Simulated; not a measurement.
# Ba2N (P1): convergence with k mesh

Aim: find how far k mesh must go before the results for Ba2N settle, at PBE. This setting moves, with any that are tied to it; all else stays.

Program: an electronic-structure code. These are calculated values, not measurements. Logs are shortened: lines on timing, memory, paths and dates and some standing lists are left out, and cuts for length are marked.

## (1) The cell of the first run

The typed cell holds 3 atoms: a = 7.829 Å, b = 7.829 Å, c = 7.829 Å, α = 29.82°, β = 29.82°, γ = 29.82°.

The cell isn't the ideal one: atoms moved at random, drawn with an rms of 0.05 Å.

## (2) With k mesh 3 × 3 × 3

File input.yaml:

```yaml
crystal:
  lattice:
    - [2.0145, 1.1630721173, 7.475]
    - [-2.0145, 1.1630721173, 7.475]
    - [0.0, -2.3261442346, 7.475]
  atoms:
    - { symbol: Ba, position: [0.72997, 0.746416, 0.7236] }
    - { symbol: Ba, position: [0.263531, 0.26839, 0.269918] }
    - { symbol: "N", position: [-0.014948, -0.00153, 0.019005] }
hamiltonian:
  xc: pbe
  pseudopotentials: { kind: paw }
kpoints:
  mp_grid: { grid: [3, 3, 3] }
scf:
  occupations: { method: cold, width: 0.1 }
output:
  forces: true
  stress: true
  eigenvalues: true
```

Potentials or basis: built-in PAW.

Command:

```sh
dft run input.yaml --threads 2 --pin off --max-ram 5632MiB --backend cpu --events-out ev --progress --plain --runs-dir out
```

Log:

```text
Warning: RAYON_NUM_THREADS=2 ignored (pool sized by the plan → 2); use --threads N
basis.fft_grid_basis auto: the FFT boxes are laid along the combinations [[1, 0, -1], [0, 1, -1], [0, 0, 1]] of the cell's own vectors, 4.029, 4.029 and 7.829 Å long. The dense box has 27×27×54 points. Along the cell's own vectors, as sized, it would have 54×54×54, 4.00 times as many. basis.fft_grid_basis: typed keeps the cell's own vectors: state it where this run's energies or levels are differenced outside the engine with another run's, or held beside a run that keeps those vectors.
Engine: dft, x86_64-unknown-linux-gnu
Pseudopotentials: kind: paw
Pseudopotential: Ba, paw, valence charge 10, recommended cutoff 420 eV (normal), Ba.paw
Pseudopotential: N, paw, valence charge 5, recommended cutoff 420 eV (normal), N.paw
Functional definition: PBE
  parameter kappa = 0.804
  parameter beta = 0.06672455060314922
  exchange = pbe_x(kappa = kappa, mu = beta*pi^2/3)
  correlation = pbe_c(beta = beta)
Crystal: 3 atoms, lattice volume = 105.084 Å³
Basis set: ecut = 420 eV, 2047 PW (Γ), FFT grids on a1−a3, a2−a3, a3, exchange–correlation on 54×54×108 points (8 copies of the dense FFT grid, shifted against one another)
Bands: 17, of which v1, the nominal top of the filled ones, is band 13 counted from 1 (12 counted from 0)
Symmetry: 1 space group operations
Space group: P1 (ITA 1), of the structure as read, at distance tolerance 4.7e-5 Å
k-points: 14 of 27 (time reversal used)
Non-local potential: Ba, projectors of the file, l = 0: 3, l = 1: 2, l = 2: 2, l = 3: 2
Non-local potential: N, projectors of the file, l = 0: 2, l = 1: 2, l = 2: 1
PAW form: soft (Blöchl's): semilocal exchange-correlation on the pseudo side does not see the compensation charge
PAW one-centre angular grid: Ba, 194 points (default); XC on 64 Gauss nodes
PAW one-centre angular grid: N, 110 points (default); XC on 64 Gauss nodes
Initial density: superposition of atomic densities (neutral atoms: chi_scale 0, normalization atom), corrected by the library's trained network
Initial wavefunctions: pseudopotential atomic-orbital guess
Functional: x = pbe(κ = 0.804, μ = 0.2195149727645171), c = pbe(β = 0.06672455060314922)
SCF iter   1: F=—  HF=-12284.356918 eV  |F-HF|=—  |Δ(HF+E_count)|=         —  Δρ=4.36e-3  dr2=6.68e-2  ethr=1.77e-3  ⟨swp⟩=6.3  Hψ=1432  notcnv=0
preconditioner: auto → Resta (q_TF=auto, 2.148 Å⁻¹)  ε∞=3.3  [insulator: Δε(μ)=0.242 eV  Ē_g=10.974 eV  σ=0.100 eV  W_gap=0.76  n_scr=22 (ndim 8)  ℏωp=16.6 eV  f_vac=0.000  D(μ)=5.10/eV (n_scr^D=42)  ε∞_Penn≈3.3]
SCF iter   2: F=—  HF=-12284.349005 eV  |F-HF|=—  |Δ(HF+E_count)|=   7.91e-3  S|Δr|=    0.00e0  Δρ=4.49e-3  dr2=2.57e-2  ethr=2.67e-4  ⟨swp⟩=2.0  Hψ=447  notcnv=0  defer=3
SCF iter   3: F=—  HF=-12284.345041 eV  |F-HF|=—  |Δ(HF+E_count)|=   3.96e-3  S|Δr|=    0.00e0  Δρ=9.49e-4  dr2=3.92e-3  ethr=1.03e-4  ⟨swp⟩=2.0  Hψ=295  notcnv=0  defer=3
SCF iter   4: F=—  HF=-12284.344692 eV  |F-HF|=—  |Δ(HF+E_count)|=   3.49e-4  S|Δr|=    0.00e0  Δρ=3.26e-4  dr2=1.86e-4  ethr=1.57e-5  ⟨swp⟩=2.6  Hψ=348  notcnv=0  defer=3
SCF iter   5: F=—  HF=-12284.344785 eV  |F-HF|=—  |Δ(HF+E_count)|=   9.29e-5  S|Δr|=    0.00e0  Δρ=1.41e-4  dr2=7.36e-5  ethr=7.44e-7  ⟨swp⟩=2.2  Hψ=388  notcnv=0  defer=3
SCF iter   6: F=—  HF=-12284.344783 eV  |F-HF|=—  |Δ(HF+E_count)|=   2.30e-6  S|Δr|=    0.00e0  Δρ=4.49e-5  dr2=3.91e-6  ethr=2.94e-7  ⟨swp⟩=2.3  Hψ=339  notcnv=0  defer=3
SCF iter   7: F=-12284.344783 eV  HF=-12284.344783 eV  |F-HF|=2.48e-8  |Δ(HF+E_count)|=   1.04e-7  S|Δr|=    0.00e0  Δρ=5.32e-6  dr2=8.75e-8  ethr=4.00e-10  ⟨swp⟩=6.6  Hψ=1453  notcnv=0
SCF 1 converged in 7 iterations: F = -12284.344783 eV  dr2 = 8.75e-8
SCF converged after 7 iterations
Stability not checked: this state was not tested for a lower state beside it, because cold or Methfessel-Paxton smearing, or corrected tetrahedra, fill the levels in a way that the test cannot read (fill_not_monotonic; see scf.lower_state_search)
Free energy (F): -12284.344783 eV
Harris-Foulkes:  -12284.344783 eV  (|F-HF|=2.48e-8)
Internal energy: -12284.343571 eV  (E = F + TS)
E sigma→0 (E₀):  -12284.344379 eV
Entropy (-TS):   -0.001212 eV (-0.404 meV/atom)
Fermi energy:    7.712738 eV
--- Per-component energies (eV) ---
  E_band       = -112.396312
  E_kinetic    = 465.575504
  E_local      = -1214.675157  (includes V_loc(G=0)·N_el)
  E_nonlocal   = 160.365094
  E_hartree    = 457.200804
  E_xc         = -396.679719
  E_vxc        = -348.287078  (∫ρ·V_xc dr)
  E_paw        = -10578.308528  (= ΣΔE_a)
  E_vpaw       = -89.771954  (= ΣTr[D̂ρ^β])
  E_aug_tail   = 0.000085  (compensation charges beyond the density's cutoff)
  E_ewald      = -1177.821653
  E_smearing   = -0.001212  (= −TS)
  E_closure    = 0.000000  (closes the sum)
  Σ components = -12284.344783   (vs F -12284.344783, Δ=0.00e0)
--- Forces (eV/Å), atoms counted from 1 ---
  atom   1  Ba     0.01397363    -0.10230736     0.17551582
  atom   2  Ba    -0.02444448    -0.00762855    -0.09419300
  atom   3  N      0.01047087     0.10992391    -0.08134716
  max |Σ_I F_I| component: 2.43e-5 eV/Å
--- Stress (GPa, compression-positive) ---
        0.386342      -0.034384       0.090699
       -0.034383       0.282109      -0.215640
        0.090699      -0.215640       0.398389
  P = ⅓ Tr σ = 0.3556 GPa (3.556 kbar)
--- Band table (eV; the first three rows and the last of 14) ---
  k-point 0: bands = ["-20.3615", "-20.1866", "-6.7856", "-5.1863", "-5.1716", "-5.0924", "-5.0546", "-5.0479", "-3.3503", "5.0540", "5.8214", "5.8320", "6.3528", "9.5621", "9.7481", "10.2578", "10.2749"]
  k-point 1: bands = ["-20.2484", "-20.1374", "-6.8396", "-5.9686", "-5.5487", "-5.4287", "-5.1502", "-5.1315", "-3.2451", "5.5031", "6.1195", "6.2283", "7.6631", "8.3943", "9.5593", "10.2094", "10.7093"]
  k-point 2: bands = ["-20.2456", "-20.1406", "-6.8387", "-5.9650", "-5.5359", "-5.4250", "-5.1472", "-5.1380", "-3.2623", "5.5025", "6.0871", "6.1924", "7.6595", "8.4284", "9.5993", "10.2541", "10.6150"]
  k-point 13: bands = ["-20.2451", "-20.1409", "-6.8461", "-5.9737", "-5.4964", "-5.4302", "-5.1647", "-5.1392", "-3.2616", "5.5186", "6.0866", "6.2038", "7.6276", "8.2141", "9.3051", "10.2405", "11.6141"]
```

Wall time 4.2 s (2 threads of Intel Xeon at 2.50GHz (Skylake/Cascade Lake), shared host); peak memory 0.33 GiB.

Results:

```
Free energy            : -12284.3448 eV
Pressure               : 0.4 GPa
Largest force          : 0.204 eV/Å
Band gap on the k mesh : none (metal or under the smearing width)
```

## (3) With k mesh 4 × 4 × 4

input.yaml, as its differences from that of step 2:

```diff
@@ -13,3 +13,3 @@
 kpoints:
-  mp_grid: { grid: [3, 3, 3] }
+  mp_grid: { grid: [4, 4, 4] }
 scf:
```

Potentials or basis: built-in PAW.

Command:

```sh
dft run input.yaml --threads 2 --pin off --max-ram 5632MiB --backend cpu --events-out ev --progress --plain --runs-dir out
```

It took 8.2 s on 2 threads of Intel Xeon at 2.50GHz (Skylake/Cascade Lake), shared host; peak memory 0.36 GiB.

What came out:

- Free energy: -12284.4370 eV
- Pressure: 0.0 GPa
- Largest force: 0.137 eV/Å
- Band gap on the k mesh: none (metal or under the smearing width)

## (4) With k mesh 5 × 5 × 5

input.yaml, as its differences from that of step 3:

```diff
@@ -13,3 +13,3 @@
 kpoints:
-  mp_grid: { grid: [4, 4, 4] }
+  mp_grid: { grid: [5, 5, 5] }
 scf:
```

Command:

```sh
dft run input.yaml --threads 2 --pin off --max-ram 5632MiB --backend cpu --events-out ev --progress --plain --runs-dir out
```

It took 14 s on 2 threads of Intel Xeon at 2.50GHz (Skylake/Cascade Lake), shared host; peak memory 0.41 GiB.

Results:

| Property | Result |
| --- | --- |
| Free energy | -12284.3702 eV |
| Pressure | 0.0 GPa |
| Largest force | 0.130 eV/Å |
| Band gap on the k mesh | none (metal or under the smearing width) |

## (5) With k mesh 6 × 6 × 6

input.yaml, as its differences from that of step 4:

```diff
@@ -13,3 +13,3 @@
 kpoints:
-  mp_grid: { grid: [5, 5, 5] }
+  mp_grid: { grid: [6, 6, 6] }
 scf:
```

Command:

```sh
dft run input.yaml --threads 2 --pin off --max-ram 5632MiB --backend cpu --events-out ev --progress --plain --runs-dir out
```

Run time: 22 s. Hardware: 2 threads of Intel Xeon at 2.50GHz (Skylake/Cascade Lake), shared host; peak memory 0.47 GiB.

What came out:

```
Free energy            : -12284.4106 eV
Pressure               : 0.3 GPa
Largest force          : 0.128 eV/Å
Band gap on the k mesh : none (metal or under the smearing width)
```

## (6) With k mesh 7 × 7 × 7

input.yaml, as its differences from that of step 5:

```diff
@@ -13,3 +13,3 @@
 kpoints:
-  mp_grid: { grid: [6, 6, 6] }
+  mp_grid: { grid: [7, 7, 7] }
 scf:
```

Potentials or basis: built-in PAW.

Command:

```sh
dft run input.yaml --threads 2 --pin off --max-ram 5632MiB --backend cpu --events-out ev --progress --plain --runs-dir out
```

Run time: 31 s. Hardware: 2 threads of Intel Xeon at 2.50GHz (Skylake/Cascade Lake), shared host; peak memory 0.55 GiB.

The run converged. Its results:

- Free energy: -12284.3963 eV
- Pressure: 0.0 GPa
- Largest force: 0.133 eV/Å
- Band gap on the k mesh: none (metal or under the smearing width)

## (7) With k mesh 9 × 9 × 9

input.yaml, as its differences from that of step 6:

```diff
@@ -13,3 +13,3 @@
 kpoints:
-  mp_grid: { grid: [7, 7, 7] }
+  mp_grid: { grid: [9, 9, 9] }
 scf:
```

Command:

```sh
dft run input.yaml --threads 2 --pin off --max-ram 5632MiB --backend cpu --events-out ev --progress --plain --runs-dir out
```

Run time: 66 s. Hardware: 2 threads of Intel Xeon at 2.50GHz (Skylake/Cascade Lake), shared host; peak memory 0.82 GiB.

The run converged. Its results:

```
Free energy            : -12284.4039 eV
Pressure               : 0.1 GPa
Largest force          : 0.130 eV/Å
Band gap on the k mesh : none (metal or under the smearing width)
```

## (8) With k mesh 11 × 11 × 11

input.yaml, as its differences from that of step 7:

```diff
@@ -13,3 +13,3 @@
 kpoints:
-  mp_grid: { grid: [9, 9, 9] }
+  mp_grid: { grid: [11, 11, 11] }
 scf:
```

Command:

```sh
dft run input.yaml --threads 2 --pin off --max-ram 5632MiB --backend cpu --events-out ev --progress --plain --runs-dir out
```

Wall time 1.8 min (2 threads of Intel Xeon at 2.50GHz (Skylake/Cascade Lake), shared host); peak memory 1.2 GiB.

The run converged. Its results:

```
Free energy            : -12284.4018 eV
Pressure               : 0.2 GPa
Largest force          : 0.128 eV/Å
Band gap on the k mesh : none (metal or under the smearing width)
```

## (9) With k mesh 13 × 13 × 13

input.yaml, as its differences from that of step 8:

```diff
@@ -13,3 +13,3 @@
 kpoints:
-  mp_grid: { grid: [11, 11, 11] }
+  mp_grid: { grid: [13, 13, 13] }
 scf:
```

Potentials or basis: built-in PAW.

Command:

```sh
dft run input.yaml --threads 2 --pin off --max-ram 5632MiB --backend cpu --events-out ev --progress --plain --runs-dir out
```

Wall time 3.1 min (2 threads of Intel Xeon at 2.50GHz (Skylake/Cascade Lake), shared host); peak memory 1.8 GiB.

The run converged. Its results:

- Free energy: -12284.3993 eV
- Pressure: 0.2 GPa
- Largest force: 0.128 eV/Å
- Band gap on the k mesh: none (metal or under the smearing width)

## (10) The series at a glance

```
      k mesh  energy less the tightest run, at zero smearing (meV/atom)  pressure (GPa)  largest force (eV/Å)  SCF cycles  CPU time (s)  peak memory (GiB)
   3 × 3 × 3                                                      17.99            0.36                 0.204           7           5.7               0.33
   4 × 4 × 4                                                     -12.76            0.04                 0.137           6            11               0.36
   5 × 5 × 5                                                      10.95           -0.02                 0.130           8            21               0.41
   6 × 6 × 6                                                      -4.30            0.29                 0.128           8            36               0.47
   7 × 7 × 7                                                       1.30            0.04                 0.133           8            56               0.55
   9 × 9 × 9                                                      -1.83            0.12                 0.130           8           120               0.82
11 × 11 × 11                                                      -1.10            0.21                 0.128           8           210                1.2
13 × 13 × 13                                                       0.00            0.19                 0.128           8           350                1.8
```

Against the tightest run, the pressure stays within 0.1 GPa from 9 × 9 × 9 on; the largest force stays within 0.005 eV/Å from 5 × 5 × 5 on. Not settled before the last step: the energy (to 1 meV/atom). Meshes of other sizes hit other points, so gaps and Fermi surfaces needn't settle smoothly. The tightest run that finished is the yardstick and may itself not be fully converged.
